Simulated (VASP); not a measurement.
PRu:

```
CELL_PARAMETERS angstrom
5.53339 0.00000 0.00000
0.00000 3.18493 0.00000
0.00000 0.00000 6.13126
ATOMIC_POSITIONS crystal
P 0.68971 0.25000 0.06586
P 0.31029 0.75000 0.93414
P 0.18971 0.25000 0.43414
P 0.81029 0.75000 0.56586
Ru 0.48606 0.25000 0.70712
Ru 0.51394 0.75000 0.29288
Ru 0.98606 0.25000 0.79288
Ru 0.01394 0.75000 0.20712
```

The cell is a database's computed one.

| Item | Value |
| --- | --- |
| Program | VASP 6.6.1 |
| Task | relaxation of cell and atoms |
| Functional | LDA |
| Potentials or basis | VASP PAW LDA potentials, release 64 (P, Ru_pv) |
| Cutoff | 600 eV |
| k mesh | 8 × 12 × 6 |
| Occupations | methfessel-paxton, width 0.1 eV |
| Spin | no spin polarisation |

At the start: pressure -8.0 GPa; volume 13.51 Å³/atom.

Problem. How do energy, volume and symmetry change on relaxing?

Solution. Over 18 steps the energy falls by 16.9 meV/atom and the volume is 12.96 Å³/atom (-4.0 %); space group Pnma (No. 62, to 0.05 Å).

The path:
```tsv
step	energy change (eV)	largest force (eV/Å)	pressure (GPa)	volume (Å³)
1	0.0000	0.0966	-7.99	108.05
2	0.3115	0.7103	20.99	97.86
3	-0.0913	0.2818	0.04	104.63
4	-0.0914	0.2858	0.20	104.56
5	-0.1152	0.1652	0.15	104.22
6	-0.1245	0.1684	0.24	103.82
7	-0.1246	0.1591	0.25	103.85
8	-0.1293	0.0853	-0.63	104.10
9	-0.1297	0.0552	-0.95	104.21
10	-0.1321	0.0503	-0.12	103.87
11	-0.1322	0.0594	0.13	103.76
12	-0.1328	0.0494	0.10	103.77
13	-0.1335	0.0640	-0.03	103.79
14	-0.1341	0.0478	-0.01	103.78
15	-0.1349	0.0223	-0.07	103.73
16	-0.1349	0.0082	0.17	103.65
17	-0.1349	0.0114	0.13	103.67
18	-0.1350	0.0054	0.04	103.70
```

Final structure:
```xyz
8
Lattice="5.4675 0.0000 0.0000 0.0000 3.0963 0.0000 0.0000 0.0000 6.1253" Properties=species:S:1:pos:R:3 pbc="T T T"
P     3.7758    0.7741    0.3879
P     1.6916    2.3223    5.7374
P     1.0421    0.7741    2.6747
P     4.4254    2.3223    3.4505
Ru    2.7108    0.7741    4.3199
Ru    2.7567    2.3223    1.8054
Ru    5.4445    0.7741    4.8681
Ru    0.0230    2.3223    1.2572
```

Time and hardware: the LDA cell relaxation behind this (8 atoms in its input) took 26 min (wall time) on 4 MPI ranks of Intel Xeon Platinum 8488C (Sapphire Rapids). Launch command: `mpirun -np 4 vasp_std > vasp.out`. The host was shared with other jobs.
